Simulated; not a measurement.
**BeNi: single point with PBE**

Crystal: BeNi.

```
CELL_PARAMETERS angstrom
2.58700 -0.02587 0.00000
-0.02587 2.58700 0.00000
0.00000 0.00000 2.58700
ATOMIC_POSITIONS crystal
Ni 0.50000 0.50000 0.50000
Be 0.00000 0.00000 0.00000
```

The cell comes from a database or a generator and needn't be the stable form of this composition.

The cell isn't the ideal one: strain = -0.02.

```yaml
Program: an electronic-structure code
Task: single point
Functional: PBE
Potentials_or_basis: all-electron LAPW, scalar-relativistic
Cutoff: 283 eV (chosen from the basis error)
Basis_error_allowed: 0.001 eV/atom
k_mesh: 7 × 7 × 7
Occupations: fermi-dirac, width 0.05 eV
Spin: collinear spin, ferromagnetic start
Starting_moments: "[1.0, 0.0] μB"
```

```json
{
 "Pressure": "5.5 GPa",
 "Band gap on the k mesh": "none (metal or under the smearing width)",
 "Net moment": "0.00 μB per cell",
 "Absolute moment": "0.00 μB per cell"
}
```

Stress tensor (GPa, compression positive):
```
5.54 2.94 0.00
2.94 5.54 0.00
0.00 0.00 5.55
```

Levels at points of the mesh, in eV from the Fermi level:
Spin up:
| k point | band 7 | band 8 | band 9 | band 10 | band 11 | band 12 | band 13 | band 14 | band 15 | band 16 |
| --- | --- | --- | --- | --- | --- | --- | --- | --- | --- | --- |
| (0.00, 0.00, 0.00) | -3.83 | -3.82 | -1.53 | -1.51 | -1.48 | 6.68 | 6.76 | 6.85 | 14.10 | 14.11 |
Spin down:
| k point | band 8 | band 9 | band 10 | band 11 | band 12 | band 13 | band 14 | band 15 |
| --- | --- | --- | --- | --- | --- | --- | --- | --- |
| (0.00, 0.00, 0.00) | -3.82 | -1.53 | -1.51 | -1.48 | 6.68 | 6.76 | 6.85 | 14.10 |

It took 6.8 s on 2 threads of Intel(R) Xeon(R) 6975P-C (Granite Rapids), on a shared host, peak memory 0.46 GiB.

Caveat: the k mesh is thin for a metal, which can move the energy by tens of meV per atom; the starting moments weren't kept.
